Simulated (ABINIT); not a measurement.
The system is In2Au.

```
Au In
1.0
     0.00000    3.25100    3.25100
     3.25100    0.00000    3.25100
     3.25100    3.25100    0.00000
Au In
1 2
Direct
  0.00000 0.00000 0.00000
  0.75000 0.75000 0.75000
  0.25000 0.25000 0.25000
```

Base run:

- Program: ABINIT 10.8.3 (patched build)
- Functional: PBEsol
- Potentials or basis: PseudoDojo NC SR PBEsol v0.4.1 standard
- Cutoff: 1034 eV
- k mesh: 7 × 7 × 7
- Occupations: fermi-dirac, width 0.05 eV
- Spin: no spin polarisation

Its results: band gap on the k mesh none (metal or under the smearing width); pressure 1.6 GPa.

**Question.** The run is repeated on the same cell with these changes: functional from PBEsol to LDA; potentials or basis from PseudoDojo NC SR PBEsol v0.4.1 standard to PseudoDojo NC SR LDA v0.4.1 standard; cutoff from 1034 eV to 952 eV. What comes out?

**Answer.** Band gap on the k mesh none (metal or under the smearing width); pressure -1.0 GPa.

Not every run made on this cell is shown here.

Wall times with 3 atoms in the input: PBEsol single point, 2.5 min on one thread of Intel Xeon 6975P-C (Granite Rapids); LDA band structure, 16 min on one thread of Arm Neoverse N1. The times give a sense of scale, and aren't a controlled comparison. The hosts were shared with other jobs.
